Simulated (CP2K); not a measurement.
CoO:

```xyz
2
Lattice="3.0144 0.0000 0.0000 1.5072 2.6105 0.0000 1.5072 0.8702 2.4612" Properties=species:S:1:pos:R:3 pbc="T T T"
Co    0.0000    0.0000    0.0000
O     3.0144    1.7404    1.2306
```

Program: CP2K 2026.2. Alike in all runs: spin collinear, ferromagnetic start; cell as given; k mesh 11 × 11 × 11.

Problem. Order these runs on this cell by their pressure, lowest first.
A. level PBE; potentials or basis POTENTIAL_UZH Co GTH-PBE-q17, O GTH-PBE-q6; TZVP-MOLOPT-PBE-GTH basis; smearing fermi-dirac 0.05 eV; EPS_DEFAULT 1.0E-10; NGRIDS 4; CUTOFF of the grids 850 Ry
B. level LDA; potentials or basis GTH_POTENTIALS Co GTH-PADE-q17, O GTH-PADE-q6; DZVP-MOLOPT-PBE-GTH basis; smearing fermi-dirac 0.05 eV; EPS_DEFAULT 1.0E-10; NGRIDS 5; CUTOFF of the grids 850 Ry; points a segment of the path (NPOINTS) 6; bands added on the path 4
C. level PBEsol; potentials or basis POTENTIAL_UZH Co GTH-PBE-q17, O GTH-PBE-q6; DZVP-MOLOPT-PBE-GTH basis; smearing fermi-dirac 0.1 eV; EPS_DEFAULT 1.0E-9; NGRIDS 4; CUTOFF of the grids 850 Ry; points a segment of the path (NPOINTS) 8; bands added on the path 2
D. level r2SCAN; potentials or basis POTENTIAL_UZH Co GTH-SCAN-q17, O GTH-SCAN-q6; DZVP-MOLOPT-SCAN-GTH basis; smearing fermi-dirac 0.05 eV; EPS_DEFAULT 1.0E-9; NGRIDS 4; CUTOFF of the grids 1250 Ry; points a segment of the path (NPOINTS) 10; bands added on the path 2

Solution. B (-17.9 GPa), C (-8.9 GPa), D (-6.9 GPa), A (-0.3 GPa).

Caveats: the basis of atomic orbitals isn't converged, which shifts pressures, moduli and gaps; a cell with one magnetic atom can't hold antiferromagnetic order, which such compounds often take; the potentials were made for another functional, which shifts forces and pressure (some runs).

Wall times with 2 atoms in the input: PBEsol band structure, 84 s; LDA band structure, 1.7 min; r2SCAN band structure, 2.9 min; PBE single point, 3.1 min. They ran on 2 threads of Arm Neoverse V1 or Arm Neoverse V2. Launch command of the longest: `OMP_NUM_THREADS=2 cp2k.psmp -i coo_scf.inp -o coo_scf.out`. This isn't a like-for-like benchmark. The hosts were shared with other jobs.
